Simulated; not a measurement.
This script for a band structure of CuBC4N4, space group P-43m with the program, Python API holds a mistake.

`run_bands.py`:
```python
# -*- coding: utf-8 -*-
"""Band structure of CuBC4N4."""

import dft
import numpy as np
from pymatgen.core import Lattice, Structure
from pymatgen.io.ase import AseAtomsAdaptor


def main():
    pmg_structure = Structure(
        Lattice([(5.425748, 0.0, 0.0), (0.0, 5.425748, 0.0), (0.0, 0.0, 5.425748)]),
        ["Cu", "B", "C", "C", "C", "C", "N", "N", "N", "N"],
        [
            (0.5, 0.5, 0.5),
            (0.0, 0.0, 0.0),
            (0.831116, 0.168884, 0.168884),
            (0.831116, 0.831116, 0.831116),
            (0.168884, 0.168884, 0.831116),
            (0.168884, 0.831116, 0.168884),
            (0.707215, 0.707215, 0.707215),
            (0.707215, 0.292785, 0.292785),
            (0.292785, 0.292785, 0.707215),
            (0.292785, 0.707215, 0.292785),
        ],
    )
    cubc4n4 = dft.Crystal.from_ase(AseAtomsAdaptor.get_atoms(pmg_structure))

    # high-symmetry points in fractions of the reciprocal vectors
    path = [
        ("G", (0.0, 0.0, 0.0)),
        ("X", (0.0, 0.5, 0.0)),
        ("M", (0.5, 0.5, 0.0)),
        ("G", (0.0, 0.0, 0.0)),
        ("R", (0.5, 0.5, 0.5)),
        ("X", (0.0, 0.5, 0.0)),
    ]
    calculation = (
        cubc4n4.calculation()
        .functional(dft.Functional.PBE)
        .basis(31 * dft.rydberg)
        .kpoints(3)
        .occupations("fixed")  # whole-number filling, right only where there is a gap
        .scf(tolerance=1e-08)  # control of the self-consistency loop
        .band_structure([point for _, point in path], intervals=6)  # levels along the path at the converged density
        .scf(extra_bands=8)  # control of the self-consistency loop
        .band_table()  # levels at the mesh points
    )
    planned = calculation.session().plan(threads=1)
    facts = planned.describe()
    print("plan:", facts["n_bands"], "bands,", len(facts["kpoints_frac"]), "k-points, plane waves", facts["n_pw_range"], "grid", facts["fft_dense"])
    outcome = planned.execute()
    report = outcome.report

    for key in ("converged", "n_iterations", "n_electrons", "n_kpoints", "n_pw", "n_symmetry_ops", "free_energy_ev", "fermi_energy_ev"):
        print(f"{key:18s} {report[key]}")

    for term in (dft.EnergyTerm.SMEARING, dft.EnergyTerm.DISPERSION):
        print(f"F without {term.name.lower()}: {dft.free_energy_without(report, term):.5f} eV")

    gap = None if "band_edges_ev" not in report else report["band_edges_ev"][1] - report["band_edges_ev"][0]
    print("gap on the k mesh:", "withheld (metal, or smearing too wide to tell)" if gap is None else f"{gap:.3f} eV")
    print("lowest empty less highest filled band, by band count:", round(report["gap_by_band_count_ev"], 3), "eV")

    bands = outcome.band_structure()
    fermi = bands.fermi_energy_ev
    for spin, channel in enumerate(bands.channels):
        print("channel", spin, "- computed levels within 4 eV of the Fermi level")
        for i, (label, _) in enumerate(path):
            levels = channel.eigenvalues_ev[i * 6] - fermi
            print(f"  {label:3s}", " ".join(f"{e:7.3f}" for e in levels if abs(e) < 4))


if __name__ == "__main__":
    main()
```

```console
$ python run_bands.py
Traceback (most recent call last):
  File "run_bands.py", line 75, in <module>
    main()
    ~~~~^^
  File "run_bands.py", line 41, in main
    .basis(31 * dft.rydberg)
                ^^^^^^^^^^^^^^
  ...
dft.errors.NameNotExported: module 'dft' has no attribute 'rydberg'
$ echo $?
1
```
(Library frames cut from the traceback.)

Find the fault and give the corrected script.

The fault: the package has no unit of that spelling. The correction:

```diff
--- before
+++ after
@@ -40,3 +40,3 @@
         .functional(dft.Functional.PBE)
-        .basis(31 * dft.rydberg)
+        .basis(31 * dft.Ry)
         .kpoints(3)
```

The mended script runs so:

```console
$ python run_bands.py
plan: 37 bands, 4 k-points, plane waves [3119, 3145] grid [40, 40, 40]
converged          True
n_iterations       9
n_electrons        58.0
n_kpoints          4
n_pw               3119
n_symmetry_ops     24
free_energy_ev     -9318.697014348973
fermi_energy_ev    1.533307512904466
F without smearing: -9318.69701 eV
F without dispersion: -9318.69701 eV
gap on the k mesh: 3.353 eV
lowest empty less highest filled band, by band count: 3.353 eV
channel 0 - computed levels within 4 eV of the Fermi level
  G    -3.475  -3.475  -3.475  -3.438  -3.438  -3.438  -0.808  -0.808  -0.242  -0.242  -0.242   3.358   3.358   3.358   3.832   3.832
  X    -3.783  -3.596  -3.596  -3.384  -3.384  -0.747  -0.633  -0.116   0.005   0.005   3.373   3.373   3.567   3.624   3.984
  M    -3.940  -3.902  -3.902  -3.666  -3.594  -3.448  -3.448  -0.734  -0.627  -0.151   0.047   0.047   3.617   3.627   3.678   3.678   3.947
  G    -3.475  -3.475  -3.475  -3.438  -3.438  -3.438  -0.808  -0.808  -0.242  -0.242  -0.242   3.358   3.358   3.358   3.832   3.832
  R    -3.900  -3.900  -3.265  -3.265  -3.265  -0.779  -0.779  -0.135  -0.135  -0.135   3.816   3.816   3.816   3.855   3.855
  X    -3.783  -3.596  -3.596  -3.384  -3.384  -0.747  -0.633  -0.116   0.005   0.005   3.373   3.373   3.567   3.624   3.984
```

Caveats:
- Absolute energies stand on the zero of these potentials, so only differences at equal settings mean something. A total without «per atom» is that of the cell as typed.
- The run is spin-unpolarised.
- Along an axis with an odd division the mesh misses the point at one half; a gap read on a finite mesh is an upper bound on this functional's gap.
- Semilocal gaps usually lie well under measured ones.
- The computed bands are complete only to about 5.8 eV above the Fermi level.
- The Fermi level of a run with fixed occupations marks the highest occupied state on its mesh, not mid-gap.
- Only differences from the Fermi energy are physical; the zero of the scale is a convention.
- This cell is a computed structure, which may not be the phase found in nature.
- Gaps and levels are Kohn-Sham values on a finite set of k-points.
- It ran for 22 s on 1 thread of Arm Neoverse N1, on a shared host, peak memory 0.5 GiB.

(A comment or docstring line of the script was reworded after the run, the code is as it ran; lines on the test bed's own set-up are left out of the output.)
